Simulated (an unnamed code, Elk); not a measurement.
## Where the states of MgAu lie

```cif
data_structure
_symmetry_space_group_name_H-M 'Pm-3m'
_symmetry_Int_Tables_number 221
_cell_length_a 3.2735
_cell_length_b 3.2735
_cell_length_c 3.2735
_cell_angle_alpha 90.000
_cell_angle_beta 90.000
_cell_angle_gamma 90.000
_cell_volume 35.08
loop_
_atom_site_label
_atom_site_type_symbol
_atom_site_symmetry_multiplicity
_atom_site_Wyckoff_symbol
_atom_site_fract_x
_atom_site_fract_y
_atom_site_fract_z
_atom_site_occupancy
Mg1 Mg 1 b 0.50000 0.50000 0.50000 1
Au1 Au 1 a 0.00000 0.00000 0.00000 1
```

The runs use the primitive cell with vectors (3.274, 0.000, 0.000), (0.000, 3.274, 0.000), (0.000, 0.000, 3.274) Å, to which the k mesh refers.

Structure from Materials Project entry mp-437 (possibly hypothetical), not relaxed further.

Spin–orbit coupling is left out, though it moves levels of the heavy atoms by tenths of an eV or more.

Computed with DFT, PBE, all-electron APW+lo, Dirac cores, scalar-relativistic bands (Elk 11.2.3 with local patches).

Sampling and basis: a Γ-centred 9×9×9 k mesh, Fermi–Dirac smearing of 0.0816 eV, R·Kmax = 8 on the mean sphere radius, lmax = 10, no spin polarisation; Elk's stock basis has no local orbital for empty d or f shells, so empty levels can lie too high; the unnamed code's LAPW agrees with Elk's plain run of this crystal in finding no gap (where the two part, Elk's levels and gaps are left out).

States per eV and cell, averaged over 0.4 eV, from -9.0 to 5.9 eV, with energies (bin centres) from the Fermi level; empty bins are left out. The partial columns, the largest 3 alone, are parts inside the muffin-tin spheres by angular momentum, or the part between the spheres (interstitial), summed over atoms of an element.

```csv
E (eV),total,Au d,interstitial,Au p
-8.9,0.06,0.00,0.03,0.00
-8.5,0.15,0.00,0.07,0.00
-8.1,0.22,0.00,0.10,0.01
-7.7,0.28,0.01,0.12,0.01
-7.4,0.39,0.03,0.16,0.01
-7.0,0.56,0.09,0.22,0.02
-6.6,0.92,0.30,0.31,0.03
-6.2,1.77,0.99,0.45,0.04
-5.8,2.85,2.11,0.49,0.03
-5.4,4.70,3.71,0.69,0.06
-5.0,4.11,3.41,0.50,0.06
-4.7,4.96,4.40,0.41,0.04
-4.3,4.80,4.22,0.37,0.06
-3.9,2.17,1.74,0.23,0.07
-3.5,1.11,0.76,0.17,0.06
-3.1,0.65,0.33,0.14,0.05
-2.7,0.46,0.18,0.12,0.05
-2.3,0.44,0.14,0.13,0.05
-2.0,0.50,0.16,0.14,0.06
-1.6,0.50,0.14,0.15,0.07
-1.2,0.62,0.14,0.23,0.11
-0.8,0.67,0.13,0.26,0.14
-0.4,0.58,0.11,0.23,0.12
0.0,0.55,0.10,0.22,0.12
0.4,0.58,0.10,0.23,0.13
0.7,0.56,0.09,0.22,0.13
1.1,0.53,0.08,0.21,0.12
1.5,0.52,0.07,0.21,0.12
1.9,0.57,0.07,0.22,0.13
2.3,0.57,0.07,0.22,0.13
2.7,0.59,0.07,0.23,0.13
3.1,0.59,0.07,0.23,0.12
3.4,0.54,0.06,0.21,0.11
3.8,0.52,0.06,0.20,0.09
4.2,0.84,0.11,0.33,0.12
4.6,1.00,0.14,0.40,0.13
5.0,1.01,0.13,0.42,0.14
5.4,1.05,0.13,0.45,0.16
5.8,0.94,0.11,0.42,0.15
```

(1) Where is the centre of the filled Au d states between -15 eV and the top of the filled states?

Results:

(1) -4.71 eV from the Fermi level.

Wall time of the runs with 2 atoms in the input: unnamed code, 38 s on one thread of Arm Neoverse V1. The times give a sense of scale. Some hosts were shared, so the times are rough. The unnamed code was a development build.
